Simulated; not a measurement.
The cell is a 4-atom cell of Rb₂O₂ (Immm) from a materials database; cell and atoms were relaxed with r2SCAN. The symmetry is Immm (No. 71, orthorhombic); a = 4.180 Å, b = 5.988 Å, c = 7.064 Å in the conventional setting, 22.10 Å³ an atom. Around Rb lie 6 O at 2.81–2.88 Å; around O lie 1 O at 1.51 Å and 6 Rb at 2.81–2.88 Å.

```
CELL_PARAMETERS angstrom
-2.08999 2.99397 3.53194
2.08999 -2.99397 3.53194
2.08999 2.99397 -3.53194
ATOMIC_POSITIONS crystal
Rb 0.25622 0.25622 0.00000
Rb 0.74378 0.74378 0.00000
O 0.62573 0.00000 0.62573
O 0.37427 0.00000 0.37427
```

The questions ask for values computed with a PAW code on this geometry. No spin polarisation and no zero-point or thermal motion.

Given (8×8×8 mesh): r2SCAN gives an indirect gap of 2.25 eV, from Γ to Γ–Y₀ (0.30 of the way from Γ); the least direct gap is 2.34 eV at Γ–Y₀ (0.20 of the way from Γ).

Question: What does PBE give for the gap (8×8×8 mesh)?

Answer: With PBE the valence top lies at Γ and the conduction bottom at Γ–Y₀ (0.30 of the way from Γ), 1.86 eV higher; the smallest vertical gap, at Γ–Y₀ (0.20 of the way from Γ), is 1.95 eV. The gap differs by -0.39 eV from r2SCAN's.

Question: How does the gap change from r2SCAN to PBE0 (6×6×6)?

Answer: With PBE0 the valence top lies at Γ and the conduction bottom at Γ–Y₀ (0.30 of the way from Γ), 4.15 eV higher; the smallest vertical gap, at Γ–Y₀ (0.20 of the way from Γ), is 4.23 eV. The gap differs by +1.90 eV from r2SCAN's.

Question: Order these levels by the gap that they give, smallest first.
A. LDA
B. r2SCAN
C. PBE0
D. HSE06
E. PBE

Answer: A (1.61 eV), E (1.86 eV), B (2.25 eV), D (3.39 eV), C (4.15 eV).

Question: What does G0W0@PBE with 263 empty bands, a screening cutoff of 120 eV and a 4×4×4 mesh give?

Answer: 3.53 eV (the shift on the mesh added to PBE's least gap). The quasiparticle gap on this mesh is 3.67 eV (direct at Γ), against 2.01 eV from PBE: +1.66 eV. Renormalisation factors Z lie between 0.73 and 0.85. No extrapolation in bands, cutoff or mesh was made for G0W0.

Question: Relaxed again with PBEsol, is the cell stable at the zone centre, and where do its optical modes lie?

Answer: All optical modes at Γ are real, from 91 to 837 cm⁻¹ without the longitudinal term; this says nothing of other wave vectors. The long-range field leaves the highest mode where it is.

Where an edge lies off the special points, it is a point of the mesh or the k point where a search put PBE's edge or least direct gap, reused for the other functionals, whose own edges may lie a little apart.

Run times: 10 timed runs behind this needed 4.3 s to 4.6 min of wall time each (median 28 s), on 2 threads of Intel Xeon Platinum 8488C (Sapphire Rapids). Of these: LDA single point (4 atoms), 4.3 s; r2SCAN single point (4 atoms), 13 s; PBEsol relaxation (4 atoms), 17 s; r2SCAN relaxation (4 atoms), 35 s; PBEsol phonon run, 2.1 min; PBE0 single point (4 atoms), 4.6 min. Launch command: `dft run input.yaml --threads 2 --pin off --max-ram 2211MiB --backend cpu --events-out ev --progress --plain --runs-dir out`. The times give a sense of scale, and aren't a controlled comparison. The hosts were shared, and the program was a development build.
